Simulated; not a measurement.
Crystal: TiNCl.

```
Ti Cl N
1.0
     3.25800    0.00000    0.00000
     0.00000    3.93700    0.00000
     0.00000    0.00000    7.80300
Ti Cl N
2 2 2
Direct
  0.50000 0.00000 0.90000
  0.00000 0.50000 0.10000
  0.00000 0.00000 0.67000
  0.50000 0.50000 0.33000
  0.00000 0.00000 0.05000
  0.50000 0.50000 0.95000
```

Program: an electronic-structure code. Alike in all runs: task band structure; potentials or basis built-in PAW; no spin polarisation; cell as given; k mesh 8 × 7 × 4; smearing fermi-dirac 0.05 eV.

Task: Order these runs on this cell by their pressure, lowest first.
A. level LDA; cutoff (eV) 420
B. level r2SCAN; cutoff (eV) 500
C. level PBEsol; cutoff (eV) 420

Result: A (-5.1 GPa), C (-1.6 GPa), B (0.5 GPa).

Caveats: the PAW data sets come from PBE, with cores solved anew for the run's functional, which leaves a small shift of forces and pressure.

Not every run made on this cell is shown here.

Run times: 3 timed runs behind this (inputs of 6 atoms) took 35 to 93 s of wall time each, on 2 threads of Intel Xeon at 2.5 GHz (Skylake/Cascade Lake). The hosts were shared, and the program was a development build.
